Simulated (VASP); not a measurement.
Runs of VASP 6.6.1 on MnPt. It takes space group P4/mmm (No. 123, tetragonal). The conventional cell has a = 2.830 Å, b = 2.830 Å, c = 3.660 Å, α = 90.00°, β = 90.00°, γ = 90.00°. Pt (site symmetry 4/mmm) has 8 Mn at 2.71 Å and 4 Pt at 2.83 Å as nearest neighbours. Mn (site symmetry 4/mmm) has 8 Pt at 2.71 Å and 4 Mn at 2.83 Å as nearest neighbours. 

```csv
task,level,potentials or basis,spin,cell,k mesh,cutoff (eV),smearing,gap on the mesh (eV),pressure (GPa),moment (μB),relaxed volume (Å³/atom)
band structure,PBE,"VASP PAW PBE potentials, release 64 (Pt, Mn_pv)","collinear, ferromagnetic start",as given,9 × 9 × 7,520,fermi-dirac 0.05 eV,-,-,4.17,-
band structure,LDA,"VASP PAW LDA potentials, release 64 (Pt, Mn_pv)","collinear, ferromagnetic start",as given,9 × 9 × 7,520,fermi-dirac 0.05 eV,-,-12.0,(a),-
relaxation of cell and atoms,PBEsol,"VASP PAW PBE potentials, release 64 (Pt, Mn_pv)","collinear, ferromagnetic start",relaxed,9 × 9 × 7,600,fermi-dirac 0.05 eV,none,0.0,4.36,14.46
relaxation of cell and atoms,PBE,"VASP PAW PBE potentials, release 64 (Pt, Mn_pv)","collinear, ferromagnetic start",relaxed,9 × 9 × 7,600,fermi-dirac 0.05 eV,none,0.0,4.44,15.14
single point,PBE,"VASP PAW PBE potentials, release 64 (Pt, Mn_pv)","collinear, ferromagnetic start",as given,9 × 9 × 7,520,gaussian 0.011 eV,none,4.7,4.20,-
band structure,PBEsol,"VASP PAW PBE potentials, release 64 (Pt, Mn_pv)","collinear, ferromagnetic start",as given,9 × 9 × 7,520,fermi-dirac 0.05 eV,-,-4.1,4.15,-
band structure,LDA,"VASP PAW LDA potentials, release 64 (Pt, Mn_pv)","collinear, ferromagnetic start, SOC",as given,7 × 7 × 5,520,fermi-dirac 0.05 eV,-,-12.5,3.90,-
band structure,PBE,"VASP PAW PBE potentials, release 64 (Pt, Mn_pv)","collinear, ferromagnetic start, SOC",as given,7 × 7 × 5,520,fermi-dirac 0.05 eV,-,-,(b),-
relaxation of cell and atoms,LDA,"VASP PAW LDA potentials, release 64 (Pt, Mn_pv)","collinear, ferromagnetic start",relaxed,9 × 9 × 7,600,fermi-dirac 0.05 eV,none,0.1,2.06,12.84
```

Task: Fill in the values left out.

Result: (a) 3.93; (b) 4.10.

Caveats: spin-orbit coupling is left out, which moves the levels of the heavy elements (some runs); the PAW data sets were made with another functional, which shifts forces and pressure a little (some runs); the volume moved by -12 % from the deposited cell, more than functionals usually miss (some runs).

A k mesh can miss the band edges, and rows without SOC leave out spin-orbit coupling on Pt.

A gap of «none» marks a metal or a gap under the smearing width.

Timing: 9 timed runs behind this (inputs of 2 atoms) took 73 s to 7.8 min of wall time each (median 6.2 min), on one MPI rank of AMD EPYC 7R43 (Zen 3). Of these: PBE single point, 73 s; PBEsol band structure, 2.7 min; PBE band structure, 2.8 min; PBEsol cell relaxation, 7.1 min; PBE band structure with spin-orbit coupling, 7.2 min; PBE cell relaxation, 7.8 min. Launch command of the longest: `mpirun -np 1 vasp_std > vasp.out`. Each time covers all that its run computed. The hosts were shared with other jobs, which can slow a run.
